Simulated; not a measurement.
Input and output for SiOs: DFT, PBE, PAW with the program's default frozen-core files, scalar-relativistic. This run: the undistorted cell.

The cell is Materials Project entry mp-10015, used as a structure alone.

Command: `dft run input.yaml --threads 1 --pin off --max-ram 2048MiB --backend cpu --events-out ev --progress --plain --runs-dir out` It took 2 s on 1 thread of Intel(R) Xeon(R) 6975P-C (Granite Rapids), with other jobs on the host, peak memory 0.41 GiB.

```yaml
crystal:
  lattice:
    - [2.937789, 0.0, 0.0]
    - [0.0, 2.937789, 0.0]
    - [0.0, 0.0, 2.937789]
  atoms:
    - { symbol: Si, position: [0.5, 0.5, 0.5] }
    - { symbol: Os, position: [0.0, 0.0, 0.0] }
kpoints:
  mp_grid: { grid: [10, 10, 10] }
scf:
  occupations: { method: fermi_dirac, width: 0.05 }
hamiltonian:
  xc: pbe
  pseudopotentials: { kind: paw }
output:
  forces: true
  stress: true
  eigenvalues: true
  efg: { contact_densities: true }
  populations: true
```

Output:

```
Os: output.efg is read without spin–orbit coupling, which moves field gradients at and beside such atoms by some per cent and up to a factor of two; PAW files take it under magnetization.noncollinear and magnetization.spin_orbit
Engine: dft
Pseudopotentials: kind: paw
Pseudopotential: Si, paw, valence charge 4, recommended cutoff 420 eV (normal), Si.paw
Pseudopotential: Os, paw, valence charge 16, recommended cutoff 420 eV (normal), Os.paw
Functional definition: PBE
  parameter kappa = 0.804
  parameter beta = 0.06672455060314922
  exchange = pbe_x(kappa = kappa, mu = beta*pi^2/3)
  correlation = pbe_c(beta = beta)
Crystal: 2 atoms, lattice volume = 25.355 Å³
Basis set: ecut = 420 eV, 485 PW (Γ), exchange–correlation on 40×40×40 points (8 copies of the dense FFT grid, shifted against one another)
Bands: 14, of which v1, the nominal top of the filled ones, is band 10 counted from 1 (9 counted from 0)
Symmetry: 48 space group operations
Space group: Pm-3m (ITA 221), of the structure as read, at distance tolerance 2.9e-5 Å
k-points: 56 of 1000
Non-local potential: Si, projectors of the file, l = 0: 2, l = 1: 2, l = 2: 2
Non-local potential: Os, projectors of the file, l = 0: 3, l = 1: 2, l = 2: 2, l = 3: 1
PAW form: soft (Blöchl's): semilocal exchange-correlation on the pseudo side does not see the compensation charge
PAW one-centre angular grid: Si, 110 points (default); XC on 64 Gauss nodes
PAW one-centre angular grid: Os, 590 points (default); XC on 64 Gauss nodes
Initial density: superposition of atomic densities (neutral atoms: chi_scale 0, normalization atom), corrected by the library's trained network
Initial wavefunctions: pseudopotential atomic-orbital guess
Functional: x = pbe(κ = 0.804, μ = 0.2195149727645171), c = pbe(β = 0.06672455060314922)
SCF iter   1: F=—  HF=-12021.022561 eV  |F-HF|=—  |Δ(HF+E_count)|=         —  Δρ=1.03e-2  dr2=4.30e-2  ethr=1.77e-3  ⟨swp⟩=5.0  Hψ=4138  notcnv=0
preconditioner: auto → none  [metal: Δε(μ)=0.111 eV  Ē_g=9.414 eV  σ=0.050 eV  W_gap=0.42  n_scr=6 (ndim 8)  ℏωp=25.5 eV  f_vac=0.000  D(μ)=0.31/eV (n_scr^D=0)  sad-step TF]
SCF iter   2: F=—  HF=-12021.018059 eV  |F-HF|=—  |Δ(HF+E_count)|=   4.50e-3  Δρ=7.30e-3  dr2=2.27e-2  ethr=2.15e-4  ⟨swp⟩=1.0  Hψ=1232  notcnv=0
SCF iter   3: F=—  HF=-12021.012914 eV  |F-HF|=—  |Δ(HF+E_count)|=   5.15e-3  Δρ=1.43e-3  dr2=8.96e-4  ethr=1.14e-4  ⟨swp⟩=2.7  Hψ=1200  notcnv=0
SCF iter   4: F=—  HF=-12021.012708 eV  |F-HF|=—  |Δ(HF+E_count)|=   2.06e-4  Δρ=1.26e-4  dr2=1.12e-6  ethr=4.48e-6  ⟨swp⟩=2.2  Hψ=997  notcnv=0
SCF iter   5: F=—  HF=-12021.012688 eV  |F-HF|=—  |Δ(HF+E_count)|=   1.98e-5  Δρ=1.43e-5  dr2=7.47e-8  ethr=5.58e-9  ⟨swp⟩=2.1  Hψ=1164  notcnv=0
SCF iter   6: F=-12021.012688 eV  HF=-12021.012688 eV  |F-HF|=1.27e-11  |Δ(HF+E_count)|=   1.72e-8  Δρ=1.07e-6  dr2=5.98e-11  ethr=3.74e-10  ⟨swp⟩=2.5  Hψ=2767  notcnv=0
SCF 1 converged in 6 iterations: F = -12021.012688 eV  dr2 = 5.98e-11
  greatest PAW one-centre occupation: 1.000 electrons in one spin orbital (limit 2), on the Os atom at site 1 (counted from 0), in its partial waves of l = 0
SCF converged after 6 iterations
Free energy (F): -12021.012688 eV
Harris-Foulkes:  -12021.012688 eV  (|F-HF|=1.27e-11)
Internal energy: -12021.009186 eV  (E = F + TS)
E sigma→0 (E₀):  -12021.010937 eV
Entropy (-TS):   -0.003502 eV (-1.751 meV/atom)
Fermi energy:    20.571787 eV
--- Per-component energies (eV) ---
  E_band       = -90.214103
  E_kinetic    = 612.302032
  E_local      = -1147.841498  (includes V_loc(G=0)·N_el)
  E_nonlocal   = 22.148635
  E_hartree    = 485.899053
  E_xc         = -325.503649
  E_vxc        = -335.700808  (∫ρ·V_xc dr)
  E_paw        = -9525.084906  (= ΣΔE_a)
  E_vpaw       = -212.920295  (= ΣTr[D̂ρ^β])
  E_aug_tail   = -0.000080  (compensation charges beyond the density's cutoff)
  E_ewald      = -2142.928773
  E_smearing   = -0.003502  (= −TS)
  E_closure    = -0.000000  (closes the sum)
  Σ components = -12021.012688   (vs F -12021.012688, Δ=0.00e0)
--- Forces (eV/Å), atoms counted from 1 ---
  atom   1  Si     0.00000000    -0.00000000     0.00000000
  atom   2  Os    -0.00000000     0.00000000     0.00000000
  max |Σ_I F_I| component: 1.64e-30 eV/Å
--- Stress (GPa, compression-positive) ---
        6.213348       0.000000       0.000000
        0.000000       6.213348       0.000000
        0.000000       0.000000       6.213348
  P = ⅓ Tr σ = 6.2133 GPa (62.133 kbar)
--- PAW observables at the nuclei: V_zz in 10²¹ V/m², potentials from the cell's mean, atoms counted from 1 ---
  atom   1  Si V_zz =    -0.000000   η = 0.0000   by run symmetry: forbidden
            electrostatic potential = -1374.824475 V   contact ρ = 12808.842821 e/Å³
  atom   2  Os V_zz =    -0.000000   η = 0.0000   by run symmetry: forbidden
            electrostatic potential = -15463.166431 V   contact ρ = 10311433.121058 e/Å³
--- Band table (eV; the first three rows and the last of 56) ---
  k-point 0: bands = ["-65.3819", "-24.7826", "-24.7826", "-24.7826", "6.6564", "15.1771", "15.1771", "20.2292", "20.2292", "20.2292", "22.9749", "22.9749", "22.9749", "30.1978"]
  k-point 1: bands = ["-65.3808", "-24.8095", "-24.7803", "-24.7803", "6.8663", "15.1940", "15.2638", "19.6778", "19.6778", "20.2689", "22.3073", "23.6576", "23.6576", "30.0266"]
  k-point 2: bands = ["-65.3779", "-24.8796", "-24.7743", "-24.7743", "7.4785", "15.0086", "15.5040", "18.7420", "18.7420", "20.3752", "21.3621", "25.0015", "25.0015", "28.6079"]
  k-point 55: bands = ["-65.3481", "-24.9925", "-24.9925", "-24.9925", "13.1907", "13.1907", "13.1907", "17.2082", "22.4143", "22.4143", "23.0271", "23.0271", "23.0271", "28.4574"]
--- Löwdin populations: 2 sites ---
  site symbol       q [e]
     0     Si      3.9239
     1     Os     15.8316
  spilling = 0.012226 (of n_electrons = 20.000000)
```

populations.tsv:

```
# site	symbol	l	j	q
# orbitals = lowdin
# n_electrons = 20.000000
# spilling = 0.012226
0	Si	0_3S	-	1.194344
0	Si	1_3P	-	2.729523
1	Os	0_5S	-	1.971177
1	Os	0_6S	-	0.606588
1	Os	1_5P	-	5.987409
1	Os	2_5D	-	7.266431
```

Next run (one bond, the shortest of the undistorted cell, set to 2.799 Å), as changes to the input before:

```diff
   atoms:
-    - { symbol: Si, position: [0.5, 0.5, 0.5] }
-    - { symbol: Os, position: [0.0, 0.0, 0.0] }
+    - { symbol: Si, position: [0.525, 0.525, 0.525] }
+    - { symbol: Os, position: [-0.025, -0.025, -0.025] }
 kpoints:
```

Command: `dft run input.yaml --threads 1 --pin off --max-ram 2048MiB --backend cpu --events-out ev --progress --plain --runs-dir out` It took 3.5 s on 1 thread of Intel(R) Xeon(R) 6975P-C (Granite Rapids), on a shared host, peak memory 0.43 GiB.

Results part of the output:

```
SCF 1 converged in 6 iterations: F = -12020.798274 eV  dr2 = 2.01e-9
  greatest PAW one-centre occupation: 1.000 electrons in one spin orbital (limit 2), on the Os atom at site 1 (counted from 0), in its partial waves of l = 0
SCF converged after 6 iterations
Free energy (F): -12020.798274 eV
Harris-Foulkes:  -12020.798274 eV  (|F-HF|=5.18e-10)
Internal energy: -12020.795976 eV  (E = F + TS)
E sigma→0 (E₀):  -12020.797125 eV
Entropy (-TS):   -0.002298 eV (-1.149 meV/atom)
Fermi energy:    20.621845 eV
--- Per-component energies (eV) ---
  E_band       = -90.915389
  E_kinetic    = 613.626005
  E_local      = -1158.143213  (includes V_loc(G=0)·N_el)
  E_nonlocal   = 22.729737
  E_hartree    = 490.140929
  E_xc         = -325.880219
  E_vxc        = -336.182002  (∫ρ·V_xc dr)
  E_paw        = -9525.342173  (= ΣΔE_a)
  E_vpaw       = -213.227540  (= ΣTr[D̂ρ^β])
  E_aug_tail   = -0.000075  (compensation charges beyond the density's cutoff)
  E_ewald      = -2137.926968
  E_smearing   = -0.002298  (= −TS)
  E_closure    = -0.000000  (closes the sum)
  Σ components = -12020.798274   (vs F -12020.798274, Δ=0.00e0)
--- Forces (eV/Å), atoms counted from 1 ---
  atom   1  Si    -1.13871956    -1.13871956    -1.13871956
  atom   2  Os     1.13872650     1.13872650     1.13872650
  max |Σ_I F_I| component: 6.93e-6 eV/Å
--- Stress (GPa, compression-positive) ---
       13.351222       6.951062       6.951062
        6.951062      13.351222       6.951062
        6.951062       6.951062      13.351222
  P = ⅓ Tr σ = 13.3512 GPa (133.512 kbar)
--- PAW observables at the nuclei: V_zz in 10²¹ V/m², potentials from the cell's mean, atoms counted from 1 ---
  atom   1  Si V_zz =    -0.820599   η = 0.0000   by run symmetry: allowed
            electrostatic potential = -1374.972813 V   contact ρ = 12808.711612 e/Å³
  atom   2  Os V_zz =    +0.888722   η = 0.0000   by run symmetry: allowed
            electrostatic potential = -15463.228140 V   contact ρ = 10311440.813566 e/Å³
--- Band table (eV; the first three rows and the last of 116) ---
  k-point 0: bands = ["-65.3739", "-24.8299", "-24.7741", "-24.7741", "6.6601", "15.0359", "15.0359", "19.7998", "20.1994", "20.1994", "23.2007", "23.2007", "23.3766", "29.9140"]
  k-point 1: bands = ["-65.3728", "-24.8413", "-24.7875", "-24.7717", "6.8697", "15.0592", "15.1217", "19.4023", "19.6791", "20.1911", "22.3793", "23.8481", "24.0853", "29.9800"]
  k-point 2: bands = ["-65.3699", "-24.8979", "-24.7955", "-24.7656", "7.4798", "14.9019", "15.3596", "18.5912", "18.7656", "20.2683", "21.3713", "25.1479", "25.3365", "28.5433"]
  k-point 115: bands = ["-65.3399", "-25.0416", "-24.9861", "-24.9861", "12.9961", "13.1935", "13.1935", "17.3645", "22.3629", "22.3629", "22.9391", "22.9582", "22.9582", "28.5204"]
--- Löwdin populations: 2 sites ---
  site symbol       q [e]
     0     Si      3.9082
     1     Os     15.8478
  spilling = 0.012200 (of n_electrons = 20.000000)
```

Next run (one bond, the shortest of the undistorted cell, set to 2.392 Å), as changes to the input before:

```diff
   atoms:
-    - { symbol: Si, position: [0.525, 0.525, 0.525] }
-    - { symbol: Os, position: [-0.025, -0.025, -0.025] }
+    - { symbol: Si, position: [0.485, 0.485, 0.485] }
+    - { symbol: Os, position: [0.015, 0.015, 0.015] }
 kpoints:
```

Results part of the output:

```
SCF 1 converged in 6 iterations: F = -12020.943752 eV  dr2 = 1.51e-9
  greatest PAW one-centre occupation: 1.000 electrons in one spin orbital (limit 2), on the Os atom at site 1 (counted from 0), in its partial waves of l = 0
SCF converged after 6 iterations
Free energy (F): -12020.943752 eV
Harris-Foulkes:  -12020.943752 eV  (|F-HF|=4.29e-10)
Internal energy: -12020.940212 eV  (E = F + TS)
E sigma→0 (E₀):  -12020.941982 eV
Entropy (-TS):   -0.003539 eV (-1.770 meV/atom)
Fermi energy:    20.582039 eV
--- Per-component energies (eV) ---
  E_band       = -90.455649
  E_kinetic    = 612.774977
  E_local      = -1151.530523  (includes V_loc(G=0)·N_el)
  E_nonlocal   = 22.348615
  E_hartree    = 487.426625
  E_xc         = -325.636656
  E_vxc        = -335.871648  (∫ρ·V_xc dr)
  E_paw        = -9525.177850  (= ΣΔE_a)
  E_vpaw       = -213.031095  (= ΣTr[D̂ρ^β])
  E_aug_tail   = -0.000073  (compensation charges beyond the density's cutoff)
  E_ewald      = -2141.145327
  E_smearing   = -0.003539  (= −TS)
  E_closure    = -0.000000  (closes the sum)
  Σ components = -12020.943752   (vs F -12020.943752, Δ=0.00e0)
--- Forces (eV/Å), atoms counted from 1 ---
  atom   1  Si     0.55616880     0.55616880     0.55616880
  atom   2  Os    -0.55617294    -0.55617294    -0.55617294
  max |Σ_I F_I| component: 4.14e-6 eV/Å
--- Stress (GPa, compression-positive) ---
        8.702776       2.432293       2.432293
        2.432293       8.702776       2.432293
        2.432293       2.432293       8.702776
  P = ⅓ Tr σ = 8.7028 GPa (87.028 kbar)
--- PAW observables at the nuclei: V_zz in 10²¹ V/m², potentials from the cell's mean, atoms counted from 1 ---
  atom   1  Si V_zz =    -0.317162   η = 0.0000   by run symmetry: allowed
            electrostatic potential = -1374.876640 V   contact ρ = 12808.749057 e/Å³
  atom   2  Os V_zz =    +0.300794   η = 0.0000   by run symmetry: allowed
            electrostatic potential = -15463.189143 V   contact ρ = 10311435.879003 e/Å³
--- Band table (eV; the first three rows and the last of 116) ---
  k-point 0: bands = ["-65.3779", "-24.7980", "-24.7787", "-24.7787", "6.6573", "15.1268", "15.1268", "20.0642", "20.2186", "20.2186", "23.0585", "23.0585", "23.1289", "30.0914"]
  k-point 1: bands = ["-65.3768", "-24.8153", "-24.7860", "-24.7763", "6.8671", "15.1460", "15.2132", "19.5800", "19.6791", "20.2381", "22.3247", "23.7278", "23.8230", "30.0092"]
  k-point 2: bands = ["-65.3740", "-24.8832", "-24.7823", "-24.7703", "7.4785", "14.9705", "15.4526", "18.6899", "18.7516", "20.3374", "21.3598", "25.0556", "25.1261", "28.5831"]
  k-point 115: bands = ["-65.3441", "-25.0085", "-24.9893", "-24.9893", "13.1169", "13.1921", "13.1921", "17.2671", "22.3976", "22.3976", "22.9878", "23.0019", "23.0019", "28.4803"]
--- Löwdin populations: 2 sites ---
  site symbol       q [e]
     0     Si      3.9184
     1     Os     15.8374
  spilling = 0.012211 (of n_electrons = 20.000000)
```

Next run (one bond, the shortest of the undistorted cell, set to 2.086 Å), as changes to the input before:

```diff
   atoms:
-    - { symbol: Si, position: [0.485, 0.485, 0.485] }
-    - { symbol: Os, position: [0.015, 0.015, 0.015] }
+    - { symbol: Si, position: [0.455, 0.455, 0.455] }
+    - { symbol: Os, position: [0.045, 0.045, 0.045] }
 kpoints:
```

Results part of the output:

```
the search or the solves at the SCF's close seem to have found levels that the self-consistency loop had missed (the run counts 1). By its estimate they hold under 1e-12 electrons; where the run keeps them, the occupations were computed again with them
SCF 1 converged in 6 iterations: F = -12020.040619 eV  dr2 = 2.62e-10
  greatest PAW one-centre occupation: 1.000 electrons in one spin orbital (limit 2), on the Os atom at site 1 (counted from 0), in its partial waves of l = 0
SCF converged after 6 iterations
Free energy (F): -12020.040619 eV
Harris-Foulkes:  -12020.040619 eV  (|F-HF|=7.28e-12)
Internal energy: -12020.039397 eV  (E = F + TS)
E sigma→0 (E₀):  -12020.040008 eV
Entropy (-TS):   -0.001222 eV (-0.611 meV/atom)
Fermi energy:    20.815229 eV
--- Per-component energies (eV) ---
  E_band       = -92.902754
  E_kinetic    = 616.696375
  E_local      = -1181.705621  (includes V_loc(G=0)·N_el)
  E_nonlocal   = 24.321822
  E_hartree    = 499.508074
  E_xc         = -326.777173
  E_vxc        = -337.303725  (∫ρ·V_xc dr)
  E_paw        = -9525.925925  (= ΣΔE_a)
  E_vpaw       = -213.927375  (= ΣTr[D̂ρ^β])
  E_aug_tail   = -0.000074  (compensation charges beyond the density's cutoff)
  E_ewald      = -2126.156875
  E_smearing   = -0.001222  (= −TS)
  E_closure    = -0.000000  (closes the sum)
  Σ components = -12020.040619   (vs F -12020.040619, Δ=0.00e0)
--- Forces (eV/Å), atoms counted from 1 ---
  atom   1  Si     3.49207679     3.49207679     3.49207679
  atom   2  Os    -3.49207818    -3.49207818    -3.49207818
  max |Σ_I F_I| component: 1.39e-6 eV/Å
--- Stress (GPa, compression-positive) ---
       31.972460      24.051751      24.051751
       24.051751      31.972460      24.051751
       24.051751      24.051751      31.972460
  P = ⅓ Tr σ = 31.9725 GPa (319.725 kbar)
--- PAW observables at the nuclei: V_zz in 10²¹ V/m², potentials from the cell's mean, atoms counted from 1 ---
  atom   1  Si V_zz =    -2.330233   η = 0.0000   by run symmetry: allowed
            electrostatic potential = -1375.342274 V   contact ρ = 12809.591225 e/Å³
  atom   2  Os V_zz =    +2.947576   η = 0.0000   by run symmetry: allowed
            electrostatic potential = -15463.341122 V   contact ρ = 10311458.772030 e/Å³
--- Band table (eV; the first three rows and the last of 116) ---
  k-point 0: bands = ["-65.3960", "-24.9892", "-24.7930", "-24.7930", "6.6813", "14.6994", "14.6994", "19.0466", "20.1090", "20.1090", "23.6454", "23.6454", "24.1077", "29.3937"]
  k-point 1: bands = ["-65.3949", "-24.9979", "-24.8095", "-24.7906", "6.8903", "14.7388", "14.7826", "18.7970", "19.6425", "20.0531", "22.6481", "24.2299", "24.8414", "29.8099"]
  k-point 2: bands = ["-65.3920", "-25.0316", "-24.8415", "-24.7844", "7.4962", "14.6496", "15.0126", "18.2026", "18.7736", "20.0423", "21.4773", "25.4341", "25.9933", "28.4417"]
  k-point 115: bands = ["-65.3619", "-25.2046", "-25.0097", "-25.0097", "12.6594", "13.1828", "13.1828", "17.6624", "22.1809", "22.1809", "22.8189", "22.8189", "22.9173", "28.3293"]
--- Löwdin populations: 2 sites ---
  site symbol       q [e]
     0     Si      3.8715
     1     Os     15.8835
  spilling = 0.012250 (of n_electrons = 20.000000)
```

Next run (one bond, the shortest of the undistorted cell, set to 1.476 Å), as changes to the input before:

```diff
   atoms:
-    - { symbol: Si, position: [0.455, 0.455, 0.455] }
-    - { symbol: Os, position: [0.045, 0.045, 0.045] }
+    - { symbol: Si, position: [0.395, 0.395, 0.395] }
+    - { symbol: Os, position: [0.105, 0.105, 0.105] }
 kpoints:
```

Command: `dft run input.yaml --threads 1 --pin off --max-ram 2048MiB --backend cpu --events-out ev --progress --plain --runs-dir out` It took 3.6 s on 1 thread of Intel(R) Xeon(R) 6975P-C (Granite Rapids) (shared host), peak memory 0.43 GiB.

Results part of the output:

```
SCF 1 converged in 6 iterations: F = -12003.025009 eV  dr2 = 1.98e-8
  greatest PAW one-centre occupation: 1.019 electrons in one spin orbital (limit 2), on the Os atom at site 1 (counted from 0), in its partial waves of l = 1
SCF converged after 6 iterations
Free energy (F): -12003.025009 eV
Harris-Foulkes:  -12003.025009 eV  (|F-HF|=8.56e-9)
Internal energy: -12003.023425 eV  (E = F + TS)
E sigma→0 (E₀):  -12003.024217 eV
Entropy (-TS):   -0.001584 eV (-0.792 meV/atom)
Fermi energy:    20.328101 eV
--- Per-component energies (eV) ---
  E_band       = -107.221945
  E_kinetic    = 645.605855
  E_local      = -1367.295596  (includes V_loc(G=0)·N_el)
  E_nonlocal   = 41.143618
  E_hartree    = 570.453492
  E_xc         = -333.260761
  E_vxc        = -345.013311  (∫ρ·V_xc dr)
  E_paw        = -9533.058903  (= ΣΔE_a)
  E_vpaw       = -222.566699  (= ΣTr[D̂ρ^β])
  E_aug_tail   = -0.000084  (compensation charges beyond the density's cutoff)
  E_ewald      = -2026.611046
  E_smearing   = -0.001584  (= −TS)
  E_closure    = -0.000000  (closes the sum)
  Σ components = -12003.025009   (vs F -12003.025009, Δ=0.00e0)
--- Forces (eV/Å), atoms counted from 1 ---
  atom   1  Si    41.62886066    41.62886066    41.62886066
  atom   2  Os   -41.62891463   -41.62891463   -41.62891463
  max |Σ_I F_I| component: 5.40e-5 eV/Å
--- Stress (GPa, compression-positive) ---
      240.497127     220.850392     220.850392
      220.850392     240.497127     220.850392
      220.850392     220.850392     240.497127
  P = ⅓ Tr σ = 240.4971 GPa (2404.971 kbar)
--- PAW observables at the nuclei: V_zz in 10²¹ V/m², potentials from the cell's mean, atoms counted from 1 ---
  atom   1  Si V_zz =    +6.190332   η = 0.0000   by run symmetry: allowed
            electrostatic potential = -1376.330152 V   contact ρ = 12821.735875 e/Å³
  atom   2  Os V_zz =   +40.229352   η = 0.0000   by run symmetry: allowed
            electrostatic potential = -15464.623693 V   contact ρ = 10311407.349626 e/Å³
--- Band table (eV; the first three rows and the last of 116) ---
  k-point 0: bands = ["-65.9162", "-26.8032", "-25.1693", "-25.1693", "7.0203", "12.5429", "12.5429", "18.1784", "18.9968", "18.9968", "25.4240", "25.4240", "26.3606", "28.1519"]
  k-point 1: bands = ["-65.9151", "-26.8107", "-25.1879", "-25.1668", "7.2275", "12.5975", "12.6749", "18.0374", "18.6920", "18.9428", "23.9069", "25.8282", "27.2860", "28.3449"]
  k-point 2: bands = ["-65.9121", "-26.8315", "-25.2351", "-25.1603", "7.8155", "12.7446", "12.9665", "17.6485", "18.0266", "18.8972", "22.1059", "26.5920", "28.1313", "28.3102"]
  k-point 115: bands = ["-65.8819", "-27.0112", "-25.4042", "-25.4042", "12.8175", "12.8175", "12.9672", "19.0153", "20.0146", "20.0146", "22.2155", "22.2155", "22.3369", "27.4256"]
--- Löwdin populations: 2 sites ---
  site symbol       q [e]
     0     Si      3.4391
     1     Os     16.2949
  spilling = 0.013303 (of n_electrons = 20.000000)
```

Spin–orbit coupling is left out, which matters for the heavy atoms.
